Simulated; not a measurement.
# TaAl3 (I4/mmm): a series of runs, part 2 of 2

Earlier steps stand in the parts before.

## (3) Relaxation of cell and atoms, r2SCAN, target pressure 2 GPa, at which the enthalpy is minimised

File input.yaml:

```yaml
crystal:
  lattice:
    - [-1.9206, 1.9206, 4.2701]
    - [1.9206, -1.9206, 4.2701]
    - [1.9206, 1.9206, -4.2701]
  atoms:
    - { symbol: Ta, position: [0.5, 0.5, 0.0] }
    - { symbol: Al, position: [0.25, 0.75, 0.5] }
    - { symbol: Al, position: [0.75, 0.25, 0.5] }
    - { symbol: Al, position: [0.0, 0.0, 0.0] }
hamiltonian:
  xc: r2scan
  pseudopotentials: { kind: paw }
kpoints:
  mp_grid: { grid: [10, 10, 10] }
scf:
  occupations: { method: fermi_dirac, width: 0.05 }
output:
  forces: true
  stress: true
  eigenvalues: true
relax:
  f_tol: 0.01
  max_steps: 40
  cell: { stress_tol: 0.05, p_target: 2.0 }
```

Potentials or basis: built-in PAW.

Run with:

```
> dft run input.yaml --threads 2 --pin off --max-ram 5632MiB --backend cpu --events-out ev --progress --plain --runs-dir out
```

Log:

```text
Warning: RAYON_NUM_THREADS=2 ignored (pool sized by the plan → 2); use --threads N
Engine: dft, aarch64-unknown-linux-gnu
Pseudopotentials: kind: paw
Pseudopotential: Ta, paw, valence charge 13, recommended cutoff 500 eV (meta_gga), Ta.paw
Pseudopotential: Al, paw, valence charge 3, recommended cutoff 500 eV (meta_gga), Al.paw
Functional definition: r2SCAN
  parameter k0 = 0.174
  parameter k1 = 0.065
  parameter a1 = 4.9479
  exchange = r2scan_x(k0 = k0, k1 = k1, a1 = a1)
  correlation = r2scan_c
Crystal: 4 atoms, lattice volume = 63.005 Å³
Basis set: ecut = 500 eV, 1563 PW (Γ), exchange–correlation on 160×160×160 points (64 copies of the dense FFT grid, shifted against one another)
Bands: 15, of which v1, the nominal top of the filled ones, is band 11 counted from 1 (10 counted from 0)
Symmetry: 16 space group operations
Space group: I4/mmm (ITA 139), of the structure as read, at distance tolerance 4.0e-5 Å
k-points: 102 of 1000
Non-local potential: Ta, projectors of the file, l = 0: 3, l = 1: 2, l = 2: 2, l = 3: 1
Non-local potential: Al, projectors of the file, l = 0: 2, l = 1: 2, l = 2: 1
PAW form: soft (Blöchl's): semilocal exchange-correlation on the pseudo side does not see the compensation charge
PAW frozen core: Ta, regenerated for the run's functional (the file was generated under x = pbe(κ = 0.804, μ = 0.2195149727645171), c = pbe(β = 0.06672455060314922))
PAW frozen core: Al, regenerated for the run's functional (the file was generated under x = pbe(κ = 0.804, μ = 0.2195149727645171), c = pbe(β = 0.06672455060314922))
PAW one-centre angular grid: Ta, 590 points (default); XC on 160 Gauss nodes
PAW one-centre angular grid: Al, 302 points (default); XC on 160 Gauss nodes
Initial density: superposition of atomic densities (neutral atoms: chi_scale 0, normalization atom), corrected by the library's trained network
Initial wavefunctions: pseudopotential atomic-orbital guess
Functional: x = r2scan, c = r2scan; τ floored in thin density (d = 2e-4 eV/Å³)
SCF iter   1: F=—  HF=-11566.980706 eV  |F-HF|=—  |Δ(HF+E_count)|=         —  Δρ=6.59e-3  dr2=4.46e-2  dr2_τ=3.93e-2  ethr=1.77e-3  ⟨swp⟩=6.0  Hψ=9394  notcnv=0
preconditioner: auto → Kerker (q_TF=auto, 2.289 Å⁻¹)  [metal: Δε(μ)=0.049 eV  Ē_g=6.498 eV  σ=0.050 eV  W_gap=0.24  n_scr=10 (ndim 8)  ℏωp=17.5 eV  f_vac=0.000  D(μ)=0.52/eV (n_scr^D=0)]
SCF iter   2: F=—  HF=-11567.028255 eV  |F-HF|=—  |Δ(HF+E_count)|=   4.75e-2  Δρ=3.24e-3  dr2=5.60e-3  dr2_τ=6.68e-4  ethr=2.03e-4  ⟨swp⟩=2.0  Hψ=3444  notcnv=0
SCF iter   3: F=—  HF=-11567.028562 eV  |F-HF|=—  |Δ(HF+E_count)|=   3.07e-4  Δρ=1.34e-3  dr2=9.89e-4  dr2_τ=7.85e-5  ethr=2.54e-5  ⟨swp⟩=2.1  Hψ=2051  notcnv=0
[... 53 lines left out ...]
SCF converged after 5 iterations
Free energy (F): -11567.024778 eV
Harris-Foulkes:  -11567.024778 eV  (|F-HF|=1.09e-11)
Internal energy: -11567.020210 eV  (E = F + TS)
E sigma→0 (E₀):  -11567.022494 eV
Entropy (-TS):   -0.004567 eV (-1.142 meV/atom)
Fermi energy:    12.058540 eV
--- Per-component energies (eV) ---
  E_band       = -145.536330
  E_kinetic    = 442.560850
  E_local      = -949.720159  (includes V_loc(G=0)·N_el)
  E_nonlocal   = 45.142526
  E_hartree    = 376.560546
  E_xc         = -317.376183
  E_vxc        = -319.304525  (∫ρ·V_xc dr)
  E_paw        = -9843.638230  (= ΣΔE_a)
  E_vpaw       = -132.331979  (= ΣTr[D̂ρ^β])
  E_aug_tail   = 0.000080  (compensation charges beyond the density's cutoff)
  E_vtau       = 14.995762  (kinetic-family band-sum trace: ∫τ·v_τ [+ j·A + Jᵃ·Aᵃ] dr)
  E_ewald      = -1319.613036
  E_core_change = -0.936604  (= ΣΔE_core)
  E_smearing   = -0.004567  (= −TS)
  E_closure    = 0.000000  (closes the sum)
  Σ components = -11567.024778   (vs F -11567.024778, Δ=0.00e0)
--- Forces (eV/Å), atoms counted from 1 ---
  atom   1  Ta     0.00000000     0.00000000    -0.00000000
  atom   2  Al     0.00000000     0.00000000     0.00000000
  atom   3  Al     0.00000000     0.00000000     0.00000000
  atom   4  Al    -0.00000000     0.00000000     0.00000000
  max |Σ_I F_I| component: 3.47e-18 eV/Å
--- Stress (GPa, compression-positive) ---
        2.001308       0.000000       0.000000
        0.000000       2.001308      -0.000000
        0.000000       0.000000       2.005423
  P = ⅓ Tr σ = 2.0027 GPa (20.027 kbar)
--- Band table (eV; the first three rows and the last of 102) ---
  k-point 0: bands = ["-57.3284", "-23.3285", "-23.3285", "-23.1536", "0.3751", "7.8908", "8.7818", "9.0515", "9.6103", "9.6103", "12.1788", "13.3792", "13.3792", "13.9976", "14.2672"]
  k-point 1: bands = ["-57.3282", "-23.3340", "-23.3332", "-23.1529", "0.6180", "8.1090", "8.3302", "8.9540", "9.0490", "10.0741", "11.0308", "13.7075", "13.7501", "13.8620", "15.0972"]
  k-point 2: bands = ["-57.3277", "-23.3479", "-23.3455", "-23.1508", "1.3277", "7.8240", "8.0361", "8.6622", "8.7792", "9.3989", "10.4000", "13.7484", "13.9420", "14.3814", "16.3986"]
  k-point 101: bands = ["-57.3284", "-23.3290", "-23.3290", "-23.1606", "2.6244", "2.8157", "8.4872", "10.5256", "10.5256", "10.6811", "11.9895", "11.9895", "12.4044", "15.2188", "17.7222"]
--- Relaxed structure (4 steps of the walk, 3 accepted, 1 SCFs on fresh bases) ---
  F+E_penalty+E_count = -11567.02477760 eV   max|allowed force component| = 8.674e-19 eV/Å   (the final SCF, on the basis selected at the relaxed cell)
  cell:  # Å, volume = 61.7110 Å³
    - [-1.9092055853486005, 1.9092055853486005, 4.2325036919213135]
    - [1.9092055853486005, -1.9092055853486005, 4.2325036919213135]
    - [1.9092055853486005, 1.9092055853486005, -4.2325036919213135]
  atoms:
    - { symbol: Ta, position: [0.5, 0.5, -2.7717793557281117e-35] }
    - { symbol: Al, position: [0.25000000000000006, 0.75, 0.5] }
    - { symbol: Al, position: [0.75, 0.25000000000000006, 0.5] }
    - { symbol: Al, position: [-7.143488741335699e-37, -2.5734763880701884e-35, -2.4334924184470554e-35] }
```

It took 31 s on 2 threads of Arm Neoverse V2, shared host; peak memory 0.71 GiB.

What came out:

- Free energy: -11567.0248 eV
- Relaxed volume: 15.43 Å³/atom
- Relaxed cell: a = 5.020 Å, b = 5.020 Å, c = 5.020 Å, α = 135.30°, β = 135.30°, γ = 65.07°
- Space group after relaxing (to 0.05 Å): I4/mmm (No. 139)
- Energy change on relaxing (the enthalpy is what falls): +0.9 meV/atom
- Ionic steps: 4
- Pressure after relaxing: 2.0 GPa
- Band gap on the k mesh: none (metal or under the smearing width)

The path:
| step | energy change (eV) | largest force (eV/Å) | volume (Å³) |
| --- | --- | --- | --- |
| 1 | 0.0000 | 0.0000 | 63.00 |
| 2 | 0.0030 | 0.0000 | 61.75 |
| 3 | 0.0035 | 0.0000 | 61.71 |
| 4 | 0.0036 | 0.0000 | 61.71 |

Final structure:
```cif
data_structure
_symmetry_space_group_name_H-M 'P 1'
_symmetry_Int_Tables_number 1
_cell_length_a 5.0204
_cell_length_b 5.0204
_cell_length_c 5.0204
_cell_angle_alpha 135.297
_cell_angle_beta 135.297
_cell_angle_gamma 65.070
_cell_volume 61.71
loop_
_atom_site_label
_atom_site_type_symbol
_atom_site_fract_x
_atom_site_fract_y
_atom_site_fract_z
_atom_site_occupancy
Ta1 Ta 0.50000 0.50000 0.00000 1
Al1 Al 0.25000 0.75000 0.50000 1
Al2 Al 0.75000 0.25000 0.50000 1
Al3 Al 0.00000 0.00000 0.00000 1
```

Levels at points of the mesh, in eV from the Fermi level:
```
              k point  band 8  band 9  band 10  band 11  band 12  band 13  band 14  band 15
   (0.00, 0.00, 0.00)   -3.01   -2.45    -2.45     0.12     1.32     1.32     1.94     2.21
  (0.00, 0.00, -0.50)   -4.59   -3.62    -3.40    -2.34     1.39     2.51     2.58     3.05
  (0.00, -0.50, 0.00)   -3.47   -2.47    -1.40    -0.36     1.67     1.97     2.70     3.35
(-0.50, -0.50, -0.50)   -1.53   -1.53    -1.38    -0.07    -0.07     0.35     3.16     5.66
```

Caveat: the plane-wave basis is chosen anew once the cell has moved, so the energies of steps on either side of that aren't comparable; the PAW data sets come from PBE, with cores solved anew for the run's functional, which leaves a small shift of forces and pressure. The run has no spin-orbit coupling, so splittings on Ta are missing.

## (4) Relaxation of cell and atoms, r2SCAN, target pressure 5 GPa, at which the enthalpy is minimised

Changes to input.yaml since step 3:

```diff
@@ -24,2 +24,2 @@
   max_steps: 40
-  cell: { stress_tol: 0.05, p_target: 2.0 }
+  cell: { stress_tol: 0.05, p_target: 5.0 }
```

Run with:

```
> dft run input.yaml --threads 2 --pin off --max-ram 5632MiB --backend cpu --events-out ev --progress --plain --runs-dir out
```

Run time: 33 s. Hardware: 2 threads of Arm Neoverse V2, shared host; peak memory 0.71 GiB.

The run converged. Its results:

```
Free energy                                            : -11566.9991 eV
Relaxed volume                                         : 15.13 Å³/atom
Relaxed cell                                           : a = 4.987 Å, b = 4.987 Å, c = 4.987 Å, α = 135.28°, β = 135.28°, γ = 65.09°
Space group after relaxing (to 0.05 Å)                 : I4/mmm (No. 139)
Energy change on relaxing (the enthalpy is what falls) : +7.3 meV/atom
Ionic steps                                            : 4
Pressure after relaxing                                : 5.0 GPa
Band gap on the k mesh                                 : none (metal or under the smearing width)
```

The path:
```tsv
step	energy change (eV)	largest force (eV/Å)	volume (Å³)
1	0.0000	0.0000	63.00
2	0.0245	0.0000	60.68
3	0.0290	0.0000	60.53
4	0.0293	0.0000	60.53
```

Final structure:
```cif
data_structure
_symmetry_space_group_name_H-M 'P 1'
_symmetry_Int_Tables_number 1
_cell_length_a 4.9875
_cell_length_b 4.9875
_cell_length_c 4.9875
_cell_angle_alpha 135.284
_cell_angle_beta 135.284
_cell_angle_gamma 65.089
_cell_volume 60.53
loop_
_atom_site_label
_atom_site_type_symbol
_atom_site_fract_x
_atom_site_fract_y
_atom_site_fract_z
_atom_site_occupancy
Ta1 Ta 0.50000 0.50000 0.00000 1
Al1 Al 0.25000 0.75000 0.50000 1
Al2 Al 0.75000 0.25000 0.50000 1
Al3 Al 0.00000 0.00000 0.00000 1
```

Levels at points of the mesh, in eV from the Fermi level:
| k point | band 8 | band 9 | band 10 | band 11 | band 12 | band 13 | band 14 | band 15 |
| --- | --- | --- | --- | --- | --- | --- | --- | --- |
| (0.00, 0.00, 0.00) | -3.07 | -2.49 | -2.49 | 0.12 | 1.37 | 1.37 | 1.95 | 2.32 |
| (0.00, 0.00, -0.50) | -4.64 | -3.64 | -3.41 | -2.38 | 1.44 | 2.57 | 2.62 | 3.13 |
| (0.00, -0.50, 0.00) | -3.46 | -2.51 | -1.43 | -0.37 | 1.70 | 2.03 | 2.73 | 3.42 |
| (-0.50, -0.50, -0.50) | -1.53 | -1.53 | -1.40 | -0.08 | -0.08 | 0.36 | 3.19 | 5.75 |

Caveat: the plane-wave basis is chosen anew once the cell has moved, so the energies of steps on either side of that aren't comparable; the PAW data sets come from PBE, with cores solved anew for the run's functional, which leaves a small shift of forces and pressure. Spin-orbit coupling is left out, which matters for the levels of Ta.

## (5) Relaxation of cell and atoms, r2SCAN, target pressure 10 GPa, at which the enthalpy is minimised

Changes to input.yaml since step 4:

```diff
@@ -24,2 +24,2 @@
   max_steps: 40
-  cell: { stress_tol: 0.05, p_target: 5.0 }
+  cell: { stress_tol: 0.05, p_target: 10.0 }
```

Run with:

```
> dft run input.yaml --threads 2 --pin off --max-ram 5632MiB --backend cpu --events-out ev --progress --plain --runs-dir out
```

It took 38 s on 2 threads of Arm Neoverse V2, shared host; peak memory 0.71 GiB.

Results (log left out):

* Free energy: -11566.9186 eV
* Relaxed volume: 14.70 Å³/atom
* Relaxed cell: a = 4.939 Å, b = 4.939 Å, c = 4.939 Å, α = 135.27°, β = 135.27°, γ = 65.10°
* Space group after relaxing (to 0.05 Å): I4/mmm (No. 139)
* Energy change on relaxing (the enthalpy is what falls): +27.5 meV/atom
* Ionic steps: 6
* Pressure after relaxing: 10.0 GPa
* Band gap on the k mesh: none (metal or under the smearing width)

The path:
```tsv
step	energy change (eV)	largest force (eV/Å)	volume (Å³)
1	0.0000	0.0000	63.00
2	0.3681	0.0000	56.02
3	0.0935	0.0000	59.07
4	0.1080	0.0000	58.82
5	0.1093	0.0000	58.80
6	0.1099	0.0000	58.80
```

Final structure:
```
Ta Al
1.0
    -1.87913    1.87913    4.16302
     1.87913   -1.87913    4.16302
     1.87913    1.87913   -4.16302
Ta Al
1 3
Direct
  0.50000 0.50000 0.00000
  0.25000 0.75000 0.50000
  0.75000 0.25000 0.50000
  0.00000 0.00000 0.00000
```

Levels at points of the mesh, in eV from the Fermi level:
| k point | band 7 | band 8 | band 9 | band 10 | band 11 | band 12 | band 13 | band 14 | band 15 |
| --- | --- | --- | --- | --- | --- | --- | --- | --- | --- |
| (0.00, 0.00, 0.00) | -3.34 | -3.18 | -2.54 | -2.54 | 0.13 | 1.44 | 1.44 | 1.97 | 2.49 |
| (0.00, 0.00, -0.50) | -5.78 | -4.72 | -3.67 | -3.41 | -2.44 | 1.52 | 2.67 | 2.70 | 3.25 |
| (0.00, -0.50, 0.00) | -5.35 | -3.44 | -2.56 | -1.47 | -0.38 | 1.74 | 2.12 | 2.78 | 3.52 |
| (-0.50, -0.50, -0.50) | -3.73 | -1.51 | -1.51 | -1.44 | -0.09 | -0.09 | 0.38 | 3.25 | 5.88 |

Caveat: the plane-wave basis is chosen anew once the cell has moved, so the energies of steps on either side of that aren't comparable; the PAW data sets come from PBE, with cores solved anew for the run's functional, which leaves a small shift of forces and pressure.

## (6) Summary

| cell | target pressure (GPa) | gap on the mesh (eV) | pressure (GPa) |
| --- | --- | --- | --- |
| relaxed | 0 | none | 0.0 |
| relaxed to 2 GPa | 2 | none | 2.0 |
| relaxed to 5 GPa | 5 | none | 5.0 |
| relaxed to 10 GPa | 10 | none | 10.0 |

Alike in all rows: task relaxation of cell and atoms; level r2SCAN; potentials or basis built-in PAW; no spin polarisation; k mesh 10 × 10 × 10; cutoff (eV) 500; smearing fermi-dirac 0.05 eV.

Caveats: the plane-wave basis is chosen anew once the cell has moved, so the energies of steps on either side of that aren't comparable; the PAW data sets come from PBE, with cores solved anew for the run's functional, which leaves a small shift of forces and pressure.

Absolute energies hang on the potentials; compare differences alone.
